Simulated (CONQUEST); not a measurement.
# C (Fd-3m) in CONQUEST: equation of state

How stiff is C in PBEsol, and what volume does it want? The cell is scaled to several volumes.

Program: CONQUEST 1.3. These are calculated values, not measurements. Logs are shortened: lines on timing, memory, paths and dates and some standing lists are left out, and cuts for length are marked.

**Experimental background.**

“Equation of state of cubic boron nitride at high pressures and temperatures”, 2007, arxiv:cond-mat/0702656 quotes, for a bulk crystal of C: bulk modulus 444.8 ± 0.8 GPa.

How close the calculation comes is told below.

### 1 The structure

The structure is cubic, space group Fd-3m (No. 227). Conventional cell: a = 3.567 Å, b = 3.567 Å, c = 3.567 Å, α = 90.00°, β = 90.00°, γ = 90.00°. Around C (site symmetry -43m) lie 4 C at 1.54 Å.

This isn't the form of C at room conditions, which is graphite.

### 2 Equation of state, PBEsol, 5.33 Å³/atom (volume scaled by 0.94)

Conquest_input reads:

```
IO.Title C
IO.Coordinates coords.dat
IO.FractionalAtomicCoords T
IO.Iprint 2
IO.Iprint_init 1
General.NumberOfSpecies 1
General.PseudopotentialType hamann
AtomMove.TypeOfRun static
AtomMove.FullStress T
Grid.PointsAlongX 24
Grid.PointsAlongY 24
Grid.PointsAlongZ 36
DM.SolutionMethod diagon
Diag.MPMesh T
Diag.GammaCentred T
Diag.MPMeshX 10
Diag.MPMeshY 10
Diag.MPMeshZ 8
Diag.kT 0.00183747
minE.SCTolerance 1e-6
SC.MaxIters 100
IO.AtomChargeOutput T
%block ChemicalSpeciesLabel
1 12.010 C
%endblock
```

coords.dat reads:

```
    4.6687211923     0.0000000000     0.0000000000
    0.0000000000     4.6687211923     0.0000000000
    0.0000000000     0.0000000000     6.6025688284
4
  0.0000000000   0.5000000000   0.2500000000 1 T T T
  0.5000000000   0.0000000000   0.7500000000 1 T T T
  0.0000000000   0.0000000000   0.5000000000 1 T T T
  0.5000000000   0.5000000000   0.0000000000 1 T T T
```

Potentials or basis: PseudoDojo NC PBEsol, DZP, grid of 24 × 24 × 36 points.

On the command line:

```sh
$ OMP_NUM_THREADS=1 Conquest
```

The log of the run:

```text
Simulation cell dimensions:     4.6687 a0 x     4.6687 a0 x     6.6026 a0

      Atomic coordinates (a0)
         Atom         X         Y         Z  Species
            1    0.0000    2.3344    1.6506        1
            2    2.3344    0.0000    4.9519        1
            3    0.0000    0.0000    3.3013        1
            4    2.3344    2.3344    0.0000        1

         Monkhorst-Pack mesh:  10 x  10 x   8 gamma-centred
        This calculation includes non-local pseudopotentials,
         with a maximum core radius of      6.24713685

    Job title: C
    Job to be run: static calculation

[... 5 lines left out ...]
      Using Fermi-Dirac smearing

    Integration grid size:     24 x   24 x   36

    Integration grid spacing:  0.195 a0 x 0.195 a0 x 0.183 a0

    Number of species:  1
    --------------------------------------------------------
    |   #  mass (au)  Charge (e)  SF Rad (a0)  NSF  Label  |
    --------------------------------------------------------
    |   1     12.010       4.000        6.614   13  C      |
    --------------------------------------------------------
          SCF tolerance:                 0.00000100
          SCF iterations:               100

    LibXC version:  6. 2. 2
    Using the GGA functional Perdew, Burke & Ernzerhof SOL
    Using the GGA functional Perdew, Burke & Ernzerhof SOL

           radial cut-off to be used is taken to be max PAO cut-off radius for this species:    6.247137

           greatest ang. mom. for making density from PAOs:  2
    Minimum blocs/proc is      324. Maximum blocs/proc is      324
    set_atom_dens: In set_atomic_density, electrons :      16.000000000000
 matrix_size & matrix_size_padH =           52          52

    Screened ion int: energy:     -14.574710194676 Ha

    new_SC_potl: Starting.  Tolerance:  0.10000E-05

    PulayMixSC: Starting Pulay mixing, A_up =  0.500 A_dn =  0.500
    PulayMixSC: Spin non-polarised calculation.
          Harris-Foulkes Energy            :       -24.041887535698194 Ha
          (TS=0 as O(N) or entropic contribution is negligible)
          DFT Total Energy                 :       -23.980290470931092 Ha
          Total number of electrons        :        15.999999999999886
    PulayMixSC: Pulay iteration     1 residual:              0.11096E-01
          Harris-Foulkes Energy            :       -23.998274018809887 Ha
          (TS=0 as O(N) or entropic contribution is negligible)
          DFT Total Energy                 :       -23.990332213025020 Ha
          Total number of electrons        :        16.000002138191523
    PulayMixSC: Pulay iteration     2 residual:              0.44776E-02
          Harris-Foulkes Energy            :       -23.991819293517885 Ha
          (TS=0 as O(N) or entropic contribution is negligible)
          DFT Total Energy                 :       -23.991810056129115 Ha
          Total number of electrons        :        16.000000677033785
    PulayMixSC: Pulay iteration     3 residual:              0.44576E-03
          Harris-Foulkes Energy            :       -23.991812474845158 Ha
          (TS=0 as O(N) or entropic contribution is negligible)
          DFT Total Energy                 :       -23.991811902596538 Ha
          Total number of electrons        :        15.999998145221394
    PulayMixSC: Pulay iteration     4 residual:              0.32823E-04
          Harris-Foulkes Energy            :       -23.991812126974313 Ha
          (TS=0 as O(N) or entropic contribution is negligible)
          DFT Total Energy                 :       -23.991811989003839 Ha
          Total number of electrons        :        15.999997947885591
    PulayMixSC: Pulay iteration     5 residual:              0.15504E-04
          Harris-Foulkes Energy            :       -23.991812015344333 Ha
          (TS=0 as O(N) or entropic contribution is negligible)
          DFT Total Energy                 :       -23.991812015320534 Ha
          Total number of electrons        :        15.999997989485884
    PulayMixSC: Pulay iteration     6 residual:              0.21000E-06
    PulayMixSC: Reached SCF tolerance of  0.21000E-06 after      6 iterations
      | Number of electrons      =        15.999998
      |* band energy as 2Tr[K.H] =        -9.707592099748940 Ha
      |  screened ion-ion energy =       -14.574710194675703 Ha
      |  Ha correction           =        -0.643939255900985 Ha
      |  XC correction           =         0.934425842398431 Ha
      |* Harris-Foulkes energy   =       -23.991812015344333 Ha
      |* DFT total energy        =       -23.991812015320534 Ha
      |  estimated accuracy      =        -0.000000000023800 Ha

    force: Forces on atoms (Ha/a0)
    force:  Atom   X              Y              Z
    force:     1  -0.0000000000   0.0000000000   0.0000000000
    force:     2   0.0000000000   0.0000000000  -0.0000000000
    force:     3  -0.0000000000   0.0000000000  -0.0000000000
    force:     4   0.0000000000  -0.0000000000   0.0000000000

    force: Maximum force :        0.00000000(Ha/a0) on atom         4 in z direction
    force: Force Residual:        0.00000000 Ha/a0
    force: Total stress:        -34.51488938     0.00000000     0.00000000 GPa
                             0.00000000   -34.51488938    -0.00000000
                             0.00000000    -0.00000000   -33.12398692
    force: Average pressure:     34.05125523 GPa

    force: Finished force
    get_E_and_F: Change in energy during last step of electronic optimisation:  0.11163E-06

    BIBLIOGRAPHY: Please consider citing the following references in the conquest.bib file

    CONQUEST:         Bowler2002pt, Miyazaki2004, Nakata2020
    Basis:            Bowler2019
    DM:               Bowler:2006xr
    Pseudopotentials: Hamann2013, Bowler2019
    XC references from LibXC:
```

Run time: 3.7 min. Hardware: 1 thread of Intel Xeon Platinum 8375C at 2.90GHz (Ice Lake), shared host; peak memory 0.43 GiB.

What came out:

```
Free energy            : -652.8505 eV
Pressure               : 34.1 GPa
Band gap on the k mesh : 4.29 eV
```

Caveat: the basis of atomic orbitals isn't converged, which shifts pressures, moduli and gaps; the run breaks the cell's symmetry a little.

### 3 Equation of state, PBEsol, 5.44 Å³/atom (volume scaled by 0.96)

Conquest_input is that of step 2.

coords.dat reads:

```
    4.7016005938     0.0000000000     0.0000000000
    0.0000000000     4.7016005938     0.0000000000
    0.0000000000     0.0000000000     6.6490673240
4
  0.0000000000   0.5000000000   0.2500000000 1 T T T
  0.5000000000   0.0000000000   0.7500000000 1 T T T
  0.0000000000   0.0000000000   0.5000000000 1 T T T
  0.5000000000   0.5000000000   0.0000000000 1 T T T
```

Potentials or basis: PseudoDojo NC PBEsol, DZP, grid of 24 × 24 × 36 points.

On the command line:

```sh
$ OMP_NUM_THREADS=1 Conquest
```

Wall time 4.7 min (1 thread of Intel Xeon Platinum 8375C at 2.90GHz (Ice Lake), shared host); peak memory 0.4 GiB.

It converged, with:

| Property | Result |
| --- | --- |
| Free energy | -652.9292 eV |
| Pressure | 22.0 GPa |
| Band gap on the k mesh | 4.24 eV |

Caveat: the basis of atomic orbitals isn't converged, which shifts pressures, moduli and gaps; the run breaks the cell's symmetry a little.

### 4 Equation of state, PBEsol, 5.56 Å³/atom (volume scaled by 0.98)

Conquest_input is that of step 3.

coords.dat reads:

```
    4.7340264503     0.0000000000     0.0000000000
    0.0000000000     4.7340264503     0.0000000000
    0.0000000000     0.0000000000     6.6949244098
4
  0.0000000000   0.5000000000   0.2500000000 1 T T T
  0.5000000000   0.0000000000   0.7500000000 1 T T T
  0.0000000000   0.0000000000   0.5000000000 1 T T T
  0.5000000000   0.5000000000   0.0000000000 1 T T T
```

On the command line:

```sh
$ OMP_NUM_THREADS=1 Conquest
```

Wall time 4.5 min (1 thread of Intel Xeon Platinum 8375C at 2.90GHz (Ice Lake), shared host); peak memory 0.4 GiB.

It converged, with:

- Free energy: -652.9764 eV
- Pressure: 11.7 GPa
- Band gap on the k mesh: 4.18 eV

Caveat: the basis of atomic orbitals isn't converged, which shifts pressures, moduli and gaps; the run breaks the cell's symmetry a little.

### 5 Equation of state, PBEsol, 5.67 Å³/atom

Conquest_input is that of step 4.

coords.dat reads:

```
    4.7660140857     0.0000000000     0.0000000000
    0.0000000000     4.7660140857     0.0000000000
    0.0000000000     0.0000000000     6.7401617577
4
  0.0000000000   0.5000000000   0.2500000000 1 T T T
  0.5000000000   0.0000000000   0.7500000000 1 T T T
  0.0000000000   0.0000000000   0.5000000000 1 T T T
  0.5000000000   0.5000000000   0.0000000000 1 T T T
```

On the command line:

```sh
$ OMP_NUM_THREADS=1 Conquest
```

Wall time 4.5 min (1 thread of Intel Xeon Platinum 8375C at 2.90GHz (Ice Lake), shared host); peak memory 0.4 GiB.

The run converged. Its results:

| Quantity | Value |
| --- | --- |
| Free energy | -652.9964 eV |
| Pressure | 2.6 GPa |
| Band gap on the k mesh | 4.14 eV |

Caveat: the basis of atomic orbitals isn't converged, which shifts pressures, moduli and gaps; the run breaks the cell's symmetry a little.

### 6 Equation of state, PBEsol, 5.79 Å³/atom (volume scaled by 1.02)

Conquest_input is that of step 5.

coords.dat reads:

```
    4.7975780128     0.0000000000     0.0000000000
    0.0000000000     4.7975780128     0.0000000000
    0.0000000000     0.0000000000     6.7847998915
4
  0.0000000000   0.5000000000   0.2500000000 1 T T T
  0.5000000000   0.0000000000   0.7500000000 1 T T T
  0.0000000000   0.0000000000   0.5000000000 1 T T T
  0.5000000000   0.5000000000   0.0000000000 1 T T T
```

Potentials or basis: PseudoDojo NC PBEsol, DZP, grid of 24 × 24 × 36 points.

On the command line:

```sh
$ OMP_NUM_THREADS=1 Conquest
```

Wall time 4.6 min (1 thread of Intel Xeon Platinum 8375C at 2.90GHz (Ice Lake), shared host); peak memory 0.4 GiB.

The run converged. Its results:

| Item | Value |
| --- | --- |
| Free energy | -652.9903 eV |
| Pressure | -6.6 GPa |
| Band gap on the k mesh | 4.09 eV |

Caveat: the basis of atomic orbitals isn't converged, which shifts pressures, moduli and gaps; the run breaks the cell's symmetry a little.

### 7 Equation of state, PBEsol, 5.90 Å³/atom (volume scaled by 1.04)

Conquest_input is that of step 6.

coords.dat reads:

```
    4.8287319897     0.0000000000     0.0000000000
    0.0000000000     4.8287319897     0.0000000000
    0.0000000000     0.0000000000     6.8288582682
4
  0.0000000000   0.5000000000   0.2500000000 1 T T T
  0.5000000000   0.0000000000   0.7500000000 1 T T T
  0.0000000000   0.0000000000   0.5000000000 1 T T T
  0.5000000000   0.5000000000   0.0000000000 1 T T T
```

On the command line:

```sh
$ OMP_NUM_THREADS=1 Conquest
```

It took 4.7 min on 1 thread of Intel Xeon Platinum 8375C at 2.90GHz (Ice Lake), shared host; peak memory 0.4 GiB.

It converged, with:

```
Free energy            : -652.9605 eV
Pressure               : -14.5 GPa
Band gap on the k mesh : 4.04 eV
```

Caveat: the basis of atomic orbitals isn't converged, which shifts pressures, moduli and gaps; the run breaks the cell's symmetry a little.

### 8 Equation of state, PBEsol, 6.01 Å³/atom (volume scaled by 1.06)

Conquest_input is that of step 7.

coords.dat reads:

```
    4.8594890736     0.0000000000     0.0000000000
    0.0000000000     4.8594890736     0.0000000000
    0.0000000000     0.0000000000     6.8723553533
4
  0.0000000000   0.5000000000   0.2500000000 1 T T T
  0.5000000000   0.0000000000   0.7500000000 1 T T T
  0.0000000000   0.0000000000   0.5000000000 1 T T T
  0.5000000000   0.5000000000   0.0000000000 1 T T T
```

On the command line:

```sh
$ OMP_NUM_THREADS=1 Conquest
```

Wall time 3.3 min (1 thread of Intel Xeon Platinum 8375C at 2.90GHz (Ice Lake), shared host); peak memory 0.37 GiB.

The run converged. Its results:

```yaml
Free_energy: -652.9094 eV
Pressure: -21.3 GPa
Band_gap_on_the_k_mesh: 3.99 eV
```

Caveat: the basis of atomic orbitals isn't converged, which shifts pressures, moduli and gaps; the run breaks the cell's symmetry a little.

### 9 Equation of state, PBEsol

Potentials or basis: PseudoDojo NC PBEsol, DZP, grid of 24 × 24 × 36 points.

This step only gathers the single runs of the series.

What came out:

```
Equilibrium volume                      : 5.70 Å³/atom
Bulk modulus                            : 446 GPa
Pressure derivative of the bulk modulus : 3.4
```

Energy against volume, from the lowest point:
| volume (Å³/atom) | energy (meV/atom) |
| --- | --- |
| 5.332 | 36.47 |
| 5.445 | 16.78 |
| 5.558 | 5.00 |
| 5.672 | 0.00 |
| 5.785 | 1.51 |
| 5.899 | 8.96 |
| 6.012 | 21.73 |

Caveat: the DZP basis gives volumes some 2 % larger than converged bases do, and moduli off by several per cent; the basis of atomic orbitals isn't converged, which shifts pressures, moduli and gaps.

### 10 Against experiment

Step 9. Measured bulk modulus of C: 444.8 GPa (quoted in “Equation of state of cubic boron nitride at high pressures and temperatures”, 2007, arxiv:cond-mat/0702656). This calculation gives 446 GPa (+0.2 %). 3 values of this kind are on record (442 to 444.8 GPa); this one was drawn at random among those near their median, those with a stated uncertainty first. The fit is for a static lattice scaled at fixed shape and fixed fractional positions.
